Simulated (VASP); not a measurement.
A run of VASP 6.6.1 is set up as follows.

File INCAR:

```
PREC = Accurate ; ENCUT = 520
EDIFF = 1E-6 ; ISMEAR = 0
SIGMA = 0.02 ; LREAL = False
LASPH = True ; NELM = 80
ALGO = Normal ; ISIF = 2
LWAVE = False ; LCHARG = False
GGA = CA ; NBANDS = 15
```

Contents of KPOINTS:

```
regular mesh
0
Gamma
  6 6 6
```

POSCAR

```
CsI
1.0
    0.0000000000      3.7295471183      3.7295471183
    3.7295471183      0.0000000000      3.7295471183
    3.7295471183      3.7295471183      0.0000000000
Cs I
1 1
Direct
    0.0000000000      0.0000000000      0.0000000000
    0.5000000000      0.5000000000      0.5000000000
```

Potentials or basis: VASP PAW LDA potentials, release 64 (Cs_sv, I).

Run with:

```sh
$ cat potpaw_LDA.64/Cs_sv/POTCAR potpaw_LDA.64/I/POTCAR > POTCAR
$ mpirun -np 1 vasp_std > vasp.out
```

Task: Predict the pressure.

Result: 0.0 GPa.

Task: What does it give for the band gap on the k mesh?

Result: 3.83 eV, direct.

Caveat: spin-orbit coupling is left out, which moves the levels of the heavy elements. A hybrid or GW would open this gap; LDA tends to underestimate it.

Cost: the LDA single point behind this (2 atoms in its input) needed 9.8 s (wall time) on one MPI rank of Intel Xeon 6975P-C (Granite Rapids). The host was shared, so the time is rough.
